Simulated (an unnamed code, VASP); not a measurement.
**One calculation of Cr, two programs**

```xyz
2
Lattice="2.7580 0.0000 0.0000 0.0000 2.7580 0.0000 0.0000 0.0000 2.8497" Properties=species:S:1:pos:R:3 pbc="T T T"
Cr    0.0000    0.0000    0.0000
Cr    1.3790    1.3790    1.4249
```

Change from the starting cell: biaxial strain in the a-b plane, c and atoms relaxed: -2.0 %.

Alike in both runs: functional PBEsol; k mesh 14 × 14 × 14; occupations gaussian, width 0.1 eV; no spin polarisation.

The unnamed code relaxed the structure, and its values are those at the end. VASP's run is a single point on that final structure, the one shown.

|  | VASP | unnamed code |
| --- | --- | --- |
| version | VASP 6.6.1 | unnamed code |
| potentials or method | VASP PAW PBE potentials, release 64 (Cr_pv) | scalar-relativistic, plane waves, PAW |
| plane-wave cutoff (eV) | 520 | 420 |
| valence electrons in the cell | 24 | 28 |

```tsv
	VASP	unnamed code	unnamed code less VASP
gap on the k mesh at the Fermi level (eV)	none	none	-
pressure (GPa)	8.0	8.6	+0.63
```

A gap of «none» marks a metal or a gap that the smearing closes. With one functional, cell and mesh, what is left measures potentials, basis and numerics. The two sets of potentials don't hold the same shells in valence.

Caveats: the PAW data sets were made with another functional, which shifts forces and pressure a little (VASP); the run has no spin polarisation. Spin polarisation is off, so any magnetic state and its effect on volume and gap are missing.

How long it took:

- unnamed code: 45 s of wall time on 1 thread (processor not recorded), started by `dft run input.yaml --threads 1 --pin off --max-ram 1331MiB --backend cpu --events-out ev --progress --plain --runs-dir out`.

Each run was timed once on a shared host, so it is rough. The unnamed code's time covers its whole relaxation, of 4 steps. The unnamed code was a development build.
